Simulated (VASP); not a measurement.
Write the native input for VASP 6.6.1 that does the following.

```
Task                   : work function
Functional             : PBE
Potentials or basis    : VASP PAW PBE potentials, release 64 (Ta_pv, Ru_pv)
Cutoff                 : 520 eV
k mesh                 : 6 × 6 × 1
Occupations            : fermi-dirac, width 0.05 eV
Spin                   : no spin polarisation
Dipole correction      : yes
Further INCAR settings : ALGO = Fast; EDIFF = 1e-06
```

The structure of TaRu lies in POSCAR:

```
TaRu
1.0
    3.1870000000      0.0000000000      0.0000000000
    0.0000000000      3.1870000000      0.0000000000
    0.0000000000      0.0000000000     26.1545000000
Ta Ru
4 4
Direct
    0.5000000000      0.5000000000      0.2867575369
    0.5000000000      0.5000000000      0.4086103730
    0.5000000000      0.5000000000      0.5304632090
    0.5000000000      0.5000000000      0.6523160450
    0.0000000000      0.0000000000      0.3476839550
    0.0000000000      0.0000000000      0.4695367910
    0.0000000000      0.0000000000      0.5913896270
    0.0000000000      0.0000000000      0.7132424631
```

The input as run:

INCAR

```
PREC = Accurate
ENCUT = 520
EDIFF = 1E-6
ISMEAR = -1
SIGMA = 0.05
LREAL = F
LASPH = T
NELM = 100
ALGO = Fast
ISIF = 2
LWAVE = F
LCHARG = T
LDIPOL = T
IDIPOL = 3
DIPOL = 0.5 0.5 0.500
GGA = PE
LELF = T
LVHAR = T
LVACPOTAV = T
```

KPOINTS

```
Automatic mesh
0
Gamma
  6 6 1
```

Potentials or basis: VASP PAW PBE potentials, release 64 (Ta_pv, Ru_pv).

Run with:

```console
$ cat potpaw_PBE.64/Ta_pv/POTCAR potpaw_PBE.64/Ru_pv/POTCAR > POTCAR
$ mpirun -np 1 vasp_std > vasp.out
```

It gave:

```yaml
Largest_force: 2.804 eV/Å
Band_gap_on_the_k_mesh: none (metal or under the smearing width)
Work_function_of_the_upper_face: 4.07 eV
Work_function_of_the_lower_face: 4.58 eV
```

Wall time 4.7 min on 1 thread of AMD EPYC 9R45 96-Core Processor (Zen 5), with other jobs on the host, peak memory 0.37 GiB.
